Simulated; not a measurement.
Write the native input for the program that does the following.

```
Task                : single point
Functional          : PBE
Potentials or basis : all-electron LAPW, scalar-relativistic
Cutoff              : 164 eV (chosen from the basis error)
Basis error allowed : 0.001 eV/atom
k mesh              : 7 × 7 × 7
Occupations         : gaussian, width 0.026 eV
Spin                : no spin polarisation
```

The system is LaBi.

```
CELL_PARAMETERS angstrom
0.00000 3.28250 3.28250
3.28250 0.00000 3.28250
3.28250 3.28250 0.00000
ATOMIC_POSITIONS crystal
Bi 0.50000 0.50000 0.50000
La 0.00000 0.00000 0.00000
```

These files were run (other wordings do the same):

input.yaml

```yaml
crystal:
  lattice:
    - [0.0, 3.2825, 3.2825]
    - [3.2825, 0.0, 3.2825]
    - [3.2825, 3.2825, 0.0]
  atoms:
    - { symbol: Bi, position: [0.5, 0.5, 0.5] }
    - { symbol: La, position: [0.0, 0.0, 0.0] }
kpoints:
  mp_grid: { grid: [7, 7, 7] }
scf:
  occupations: { method: gaussian, width: 0.026 }
hamiltonian:
  xc: pbe
  pseudopotentials: { kind: all_electron, lapw: { basis_error: 0.001 } }
output:
  forces: true
  stress: true
  eigenvalues: true
```

Potentials or basis: all-electron LAPW, scalar-relativistic.

Launch:

```sh
$ dft run input.yaml --threads 2 --pin off --max-ram 6144MiB --backend cpu --events-out ev --progress --plain --runs-dir out
```

It gave:

- Pressure: 2.3 GPa
- Band gap on the k mesh: none (metal or under the smearing width)

Caveat: spin-orbit coupling is left out, which moves the levels of the heavy elements.

Run time: 4.7 s on 2 threads of Arm Neoverse V1, with other jobs on the host, peak memory 0.3 GiB.
